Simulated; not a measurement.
Input and command of a plane-wave DFT calculation:

```yaml
crystal:
  lattice:
    - [3.5668730067, 0.0, 0.0]
    - [0.0, 3.5668730067, 0.0]
    - [0.0, 0.0, 3.5668730067]
  atoms:
    - { symbol: Co, position: [0.5, 0.5, 0.0], spin: 0.24 }
    - { symbol: Co, position: [0.5, 0.0, 0.5], spin: 0.24 }
    - { symbol: Co, position: [0.0, 0.5, 0.5], spin: 0.24 }
    - { symbol: W, position: [0.0, 0.0, 0.0] }
basis:
  ecutwfc: 420
kpoints:
  mp_grid: { grid: [12, 12, 12] }
hamiltonian:
  xc: pbesol
scf:
  occupations: { method: gaussian, width: 0.1 }
output:
  forces: true
  stress: true
  eigenvalues: true
  populations: true
  write_density: true
  write_potential: true
  elf: true
  volumetric_format: npy
magnetization:
  spin_polarized: true
```

```bash
dft run input.yaml --threads 1 --pin off --max-ram 2560MiB --backend cpu --events-out ev --progress --plain --runs-dir out
```

Processor: Arm Neoverse V1, 1 thread, on a host shared with other jobs.

Problem. How long does it run, and how much memory does it take?

Solution. About 33 s on 1 thread of Arm Neoverse V1, on a shared host, peak memory 0.53 GiB. It solves 40 bands at 84 k points (the mesh reduced by symmetry) with about 895 plane waves, in 12 SCF iterations.
